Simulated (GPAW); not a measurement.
# LiF (Griceite) (Fm-3m) in GPAW: equation of state

How stiff is LiF (Griceite) in PBE, and what volume does it want? The cell is scaled to several volumes.

Everything below comes from runs of GPAW 26.7.0. Logs are shortened: lines on timing, memory, paths and dates and some standing lists are left out, and cuts for length are marked. The log counts tension as positive stress, the text compression.

## Step 1: The crystal as given

The structure is cubic, space group Fm-3m (No. 225). Conventional cell: a = 4.028 Å, b = 4.028 Å, c = 4.028 Å, α = 90.00°, β = 90.00°, γ = 90.00°. Around F (site symmetry m-3m) lie 6 Li at 2.01 Å. Around Li (site symmetry m-3m) lie 6 F at 2.01 Å.

## Step 2: Equation of state, PBE

Input file run.py:

```python
from ase import Atoms
from ase.eos import EquationOfState
from ase.io import Trajectory
from ase.units import GPa
from gpaw import GPAW, PW

atoms = Atoms(['F', 'Li'],
              cell=[[0.0, 2.014, 2.014],
                    [2.014, 0.0, 2.014],
                    [2.014, 2.014, 0.0]],
              scaled_positions=[[0.5, 0.5, 0.5],
                                [0.0, 0.0, 0.0]],
              pbc=True)

traj = Trajectory('eos.traj', 'w')
volumes, energies = [], []
for x in [0.94, 0.96, 0.98, 1.0, 1.02, 1.04, 1.06]:
    a = atoms.copy()
    a.set_cell(atoms.cell * x**(1 / 3), scale_atoms=True)
    calc = GPAW(mode=PW(800),
                xc='PBE',
                kpts={'size': (11, 11, 11), 'gamma': True},
                occupations={'name': 'fermi-dirac', 'width': 0.05},
                nbands=11,
                convergence={'density': 1e-05, 'energy': 1e-05},
                maxiter=150,
                txt=f'eos-{x:.2f}.txt')
    a.calc = calc
    energies.append(a.get_potential_energy(force_consistent=True))
    volumes.append(a.get_volume())
    p = -a.get_stress()[:3].mean() / GPa
    calc.write(f'eos-{x:.2f}.gpw')
    traj.write(a)
    print(f'{x:.2f} {volumes[-1]:10.4f} A^3 {energies[-1]:14.6f} eV {p:9.3f} GPa', flush=True)

v0, e0, B = EquationOfState(volumes, energies, eos='birchmurnaghan').fit()
print(f'V0 = {v0:.4f} A^3, E0 = {e0:.6f} eV, B0 = {B / GPa:.2f} GPa')
```

Potentials or basis: GPAW PAW data sets (gpaw-data 1.2.1), pw.

On the command line:

```
$ OMP_NUM_THREADS=1 python run.py
```

What it wrote:

```text
__  _  _
 | _ |_)|_||  |
 |__||  | ||/\| - 26.7.0

Input parameters:
  mode=PW(ecut=800.0),
  convergence={'density': 1e-05, 'energy': 1e-05},
  kpts=MonkhorstPack(size=(11, 11, 11), gamma=True),
  maxiter=150,
  nbands=11,
  occupations=Occupations(name='fermi-dirac', width=0.05),
  xc=XC(name='PBE')

Diagonalizing LCAO Hamiltonian
Converting LCAO to pw mode

              F

       Li

Atoms  # Å, Bohr magnetons
|   | symbol |        x |        y |        z |    initial magnetic moments |
|---|--------|----------|----------|----------|-----------------------------|
| 0 |      F | 1.972886 | 1.972886 | 1.972886 | ( 0.0000,  0.0000,  0.0000) |
| 1 |     Li | 0.000000 | 0.000000 | 0.000000 | ( 0.0000,  0.0000,  0.0000) |

Unit cell  # Å
| periodic |        x |        y |        z |  lengths |    angles |
|----------|----------|----------|----------|----------|-----------|
|      yes | 0.000000 | 1.972886 | 1.972886 | 2.790083 | 60.000000 |
|      yes | 1.972886 | 0.000000 | 1.972886 | 2.790083 | 60.000000 |
|      yes | 1.972886 | 1.972886 | 0.000000 | 2.790083 | 60.000000 |

Number of symmetries: 48
Symmetry operations  # r_c * U_cc + t_c -> r_c
|    | kind |            matrix            |
|----|------|------------------------------|
|  0 |  σ   |  1, 0, 0,  1, 0,-1,  1,-1, 0 |
|  1 |  C2  |  1, 0, 0,  1,-1, 0,  1, 0,-1 |
|  2 |  E   |  1, 0, 0,  0, 1, 0,  0, 0, 1 |
|  3 |  σ   |  1, 0, 0,  0, 0, 1,  0, 1, 0 |
|  4 |  C4  |  1, 0,-1,  1, 0, 0,  1,-1, 0 |
|  5 |  S6  |  1, 0,-1,  1,-1, 0,  1, 0, 0 |
|  6 |  σ   |  1, 0,-1,  0, 1,-1,  0, 0,-1 |
|  7 |  C3  |  1, 0,-1,  0, 0,-1,  0, 1,-1 |
|  8 |  S6  |  1,-1, 0,  1, 0, 0,  1, 0,-1 |
|  9 |  C4  |  1,-1, 0,  1, 0,-1,  1, 0, 0 |
| 10 |  C3  |  1,-1, 0,  0,-1, 1,  0,-1, 0 |
| 11 |  σ   |  1,-1, 0,  0,-1, 0,  0,-1, 1 |
| 12 |  σ   |  0, 1, 0,  1, 0, 0,  0, 0, 1 |
| 13 |  C4  |  0, 1, 0,  0, 1,-1, -1, 1, 0 |
| 14 |  C3  |  0, 1, 0,  0, 0, 1,  1, 0, 0 |
| 15 |  S6  |  0, 1, 0, -1, 1, 0,  0, 1,-1 |
| 16 |  C2  |  0, 1,-1,  1, 0,-1,  0, 0,-1 |
| 17 |  σ   |  0, 1,-1,  0, 1, 0, -1, 1, 0 |
| 18 |  S4  |  0, 1,-1,  0, 0,-1,  1, 0,-1 |
| 19 |  C4  |  0, 1,-1, -1, 1, 0,  0, 1, 0 |
| 20 |  C3  |  0, 0, 1,  1, 0, 0,  0, 1, 0 |
| 21 |  σ   |  0, 0, 1,  0, 1, 0,  1, 0, 0 |
| 22 |  S6  |  0, 0, 1,  0,-1, 1, -1, 0, 1 |
| 23 |  C4  |  0, 0, 1, -1, 0, 1,  0,-1, 1 |
| 24 |  S4  |  0, 0,-1,  1, 0,-1,  0, 1,-1 |
| 25 |  C3  |  0, 0,-1,  0, 1,-1,  1, 0,-1 |
| 26 |  C2  |  0, 0,-1,  0,-1, 0, -1, 0, 0 |
| 27 |  S6  |  0, 0,-1, -1, 0, 0,  0,-1, 0 |
| 28 |  S4  |  0,-1, 1,  1,-1, 0,  0,-1, 0 |
| 29 |  C4  |  0,-1, 1,  0, 0, 1, -1, 0, 1 |
| 30 |  C2  |  0,-1, 1,  0,-1, 0,  1,-1, 0 |
| 31 |  σ   |  0,-1, 1, -1, 0, 1,  0, 0, 1 |
| 32 |  C3  |  0,-1, 0,  1,-1, 0,  0,-1, 1 |
| 33 |  S6  |  0,-1, 0,  0, 0,-1, -1, 0, 0 |
| 34 |  S4  |  0,-1, 0,  0,-1, 1,  1,-1, 0 |
| 35 |  C2  |  0,-1, 0, -1, 0, 0,  0, 0,-1 |
| 36 |  C2  | -1, 1, 0,  0, 1, 0,  0, 1,-1 |
| 37 |  S6  | -1, 1, 0,  0, 1,-1,  0, 1, 0 |
| 38 |  S4  | -1, 1, 0, -1, 0, 1, -1, 0, 0 |
| 39 |  C3  | -1, 1, 0, -1, 0, 0, -1, 0, 1 |
| 40 |  S6  | -1, 0, 1,  0, 0, 1,  0,-1, 1 |
| 41 |  C2  | -1, 0, 1,  0,-1, 1,  0, 0, 1 |
| 42 |  C3  | -1, 0, 1, -1, 1, 0, -1, 0, 0 |
| 43 |  S4  | -1, 0, 1, -1, 0, 0, -1, 1, 0 |
| 44 |  C2  | -1, 0, 0,  0, 0,-1,  0,-1, 0 |
| 45 |  i   | -1, 0, 0,  0,-1, 0,  0, 0,-1 |
| 46 |  σ   | -1, 0, 0, -1, 1, 0, -1, 0, 1 |
| 47 |  C2  | -1, 0, 0, -1, 0, 1, -1, 1, 0 |

BZ-sampling:
  Number of BZ points: 1331
  Number of IBZ points: 56

  Monkhorst-Pack size: [11, 11, 11]
  Monkhorst-Pack shift: [0, 0, 0]

K-points  # in reciprocal-cell coordinates
|     |                                coordinates |     weight |
|-----|--------------------------------------------|------------|
|   0 | (  0.00000000,   0.00000000,   0.00000000) | 0.00075131 |
|   1 | (  0.09090909,   0.09090909,   0.00000000) | 0.00450789 |
|   2 | (  0.09090909,   0.09090909,   0.09090909) | 0.00601052 |
|   3 | (  0.18181818,   0.09090909,   0.09090909) | 0.00901578 |
|   4 | (  0.18181818,   0.18181818,   0.00000000) | 0.00450789 |
|   5 | (  0.18181818,   0.18181818,   0.09090909) | 0.01803156 |
|   6 | (  0.18181818,   0.18181818,   0.18181818) | 0.00601052 |
|   7 | (  0.27272727,   0.18181818,   0.09090909) | 0.01803156 |
|   8 | (  0.27272727,   0.18181818,   0.18181818) | 0.01803156 |
|   9 | (  0.27272727,   0.27272727,   0.00000000) | 0.00450789 |
| ... |                                            |            |
|  55 | (  0.45454545,   0.45454545,   0.45454545) | 0.00601052 |

Plane wave coefficients: 806
Cutoff: 800.0 eV

Spin-components: 1 (collinear spins)
Bands:           11
Projectors:      8
Spin-degeneracy: 2
Datatype:        complex128

Parallelization:
  kpt:    1
  domain: 1
  band:   1

Density:
  Valence electrons: 8.0
  Components: 1
  Grid points: [20 20 20]
  Charge: 0.0  # |e|

Potential:
  Grid points: [20 20 20]

species:
  F:
    name:    Fluorine
    Z:       9.0
    valence: 7
    core:    2
    charge:  0.0  # [|e|]
    compensation charges:
      type: gauss
      rc: 0.20  # [Å]
      lmax: 2
    cutoffs:
      filter: 1.14  # [Å]
      core: 0.74  # [Å]
    projectors
    | kind |    occ | energy [eV] | rcut [Å] |
    |------|--------|-------------|----------|
    |   2s |  2.000 |     -29.898 |    0.635 |
    |   2p |  5.000 |     -11.110 |    0.635 |
    |    s |        |      -2.687 |    0.635 |
    |    p |        |      16.102 |    0.635 |
    |    d |        |       0.000 |    0.635 |

    Using partial waves for F as LCAO basis

  Li:
    name:    Lithium
    Z:       3.0
    valence: 1
    core:    2
    charge:  0.0  # [|e|]
    compensation charges:
      type: gauss
      rc: 0.33  # [Å]
      lmax: 2
    cutoffs:
      filter: 1.91  # [Å]
      core: 2.55  # [Å]
    projectors
    | kind |    occ | energy [eV] | rcut [Å] |
    |------|--------|-------------|----------|
    |   2s |  1.000 |      -2.874 |    1.058 |
    |   2p |  0.000 |      -1.090 |    1.058 |
    |    s |        |      24.337 |    1.058 |

    Using partial waves for Li as LCAO basis

Reference energy: -2916.868605  # eV

eigensolver:
  PPCG
  Converge bands: occupied
  niter=2

density mixing:
  MSR1-Mixer
  Pratt-step length: 0.05
  Maximum mixing coefficient: 0.75
  Old densities: 10
  SVD Regularization: 0.005
  Good broyden scale: 1.0
  Trust region scale: 1.0
  Backstep threshold: 4.0
  History deletion threshold: 6.0
  Fourier metric: weight=20.0, sigma=0.015

occupation numbers:
  Fermi-Dirac:
    width: 0.0500  # eV

poisson solver:
  ecut: 6400.0  # eV

xc functional:
  name: PBE with 2 nearest neighbor stencil

convergence criteria:
- Maximum integral of absolute [dens]ity change: 1e-05 electrons / valence electron
- Maximum [total energy] change in last 3 cyles: 1e-05 eV / valence electron
- Maximum integral of absolute [eigenst]ate change: 4e-08 eV^2 / valence electron
maximum number of iterations: 150

SCF iterations
|iter     | |      energy | eigst |  dens |
|---------|-|-------------|-------|-------|
|iter:   1| |   -9.713521 | -0.51 |       |
|iter:   2| |   -9.657407 | -2.67 | -1.07 |
|iter:   3| |   -9.493959 | -1.11 | -1.12 |
|iter:   4| |   -9.501128 | -3.63 | -1.57 |
|iter:   5| |   -9.505140 | -3.49 | -1.88 |
|iter:   6| |   -9.505160 | -6.01 | -3.06 |
|iter:   7| |   -9.505167c| -6.12 | -3.40 |
|iter:   8| |   -9.505167c| -7.52c| -4.77 |
|iter:   9| |   -9.505167c| -7.83c| -5.12c|

Converged in 9 steps
Energy contributions relative to reference atoms: (reference = -2916.868605)

Energy contributions:
  Kinetic:          13.264234
  Coulomb:         -12.492563
  Zero:              0.093633
  External:          0.000000
  Xc:              -10.370471
  Entropy:          -0.000000
  Spinorbit:         0.000000
  ----------------------------
  Free energy:      -9.505167
  Extrapolated:     -9.505167

dipole moment: (-2.257404, -2.257404, -2.257404)  # |e|*Ang

Fermi level: 3.610
Eigenvalues  # (at kpt = [0.000, 0.000, 0.000])
| band index |      eig [eV] | occ [0-2] |
|------------|---------------|-----------|
|          0 |       -20.474 |     2.000 |
|          1 |        -0.260 |     2.000 |
|          2 |        -0.260 |     2.000 |
|          3 |        -0.260 |     2.000 |
|          4 |         9.380 |     0.000 |
|          5 |        24.805 |     0.000 |
|          6 |        24.805 |     0.000 |
|          7 |        24.805 |     0.000 |
|          8 |        24.879 |     0.000 |
|          9 |        24.879 |     0.000 |
|         10 |        24.879 |     0.000 |

Gap: 9.640 eV
Transition (v -> c):
  (s=0, k=0, n=3, [0.00, 0.00, 0.00]) -> (s=0, k=0, n=4, [0.00, 0.00, 0.00])
No difference between direct/indirect transitions

Stress tensor  # eV/Ang^3
|         x |         y |         z |
|-----------|-----------|-----------|
| -0.049116 | -0.000000 | -0.000000 |
| -0.000000 | -0.049116 |  0.000000 |
| -0.000000 |  0.000000 | -0.049116 |

# Writing to eos-0.94.gpw (mode='')
```

stdout:

```text
0.94    15.3581 A^3      -9.505167 eV     7.869 GPa
0.96    15.6848 A^3      -9.523021 eV     5.697 GPa
0.98    16.0116 A^3      -9.536604 eV     3.739 GPa
1.00    16.3384 A^3      -9.546302 eV     1.969 GPa
1.02    16.6651 A^3      -9.552469 eV     0.380 GPa
1.04    16.9919 A^3      -9.555441 eV    -1.055 GPa
1.06    17.3187 A^3      -9.555502 eV    -2.353 GPa
V0 = 17.1610 A^3, E0 = -9.555818 eV, B0 = 71.29 GPa
```

eos-0.96.txt:

```text
SCF iterations
|iter     | |      energy | eigst |  dens |
|---------|-|-------------|-------|-------|
|iter:   1| |   -9.726128 | -0.51 |       |
|iter:   2| |   -9.670842 | -2.67 | -1.07 |
|iter:   3| |   -9.511783 | -1.12 | -1.11 |
|iter:   4| |   -9.518952 | -3.66 | -1.56 |
|iter:   5| |   -9.522991 | -3.49 | -1.87 |
[... 40 lines left out ...]
  (s=0, k=3, n=3, [0.18, 0.09, 0.09]) -> (s=0, k=0, n=4, [0.00, 0.00, 0.00])
Direct/indirect transitions are different
Direct gap: 9.442 eV
Transition at: (s=0, k=0, n=3, [0.00, 0.00, 0.00])

Stress tensor  # eV/Ang^3
|         x |         y |         z |
|-----------|-----------|-----------|
| -0.035561 | -0.000000 | -0.000000 |
| -0.000000 | -0.035561 | -0.000000 |
| -0.000000 | -0.000000 | -0.035561 |

# Writing to eos-0.96.gpw (mode='')
```

It took 55 s on 1 thread of Arm Neoverse V2, shared host; peak memory 0.2 GiB.

Results:

```
Equilibrium volume : 8.58 Å³/atom (rough: see the caveat)
Bulk modulus       : 71 GPa (rough)
```

Energy against volume, from the lowest point:
| volume (Å³/atom) | energy (meV/atom) |
| --- | --- |
| 7.679 | 25.17 |
| 7.842 | 16.24 |
| 8.006 | 9.45 |
| 8.169 | 4.60 |
| 8.333 | 1.52 |
| 8.496 | 0.03 |
| 8.659 | 0.00 |

Caveat: the data sets keep Ga 3d, Li 1s and Be 1s frozen, and some such compounds lay over 1.5 % in volume off other programs.
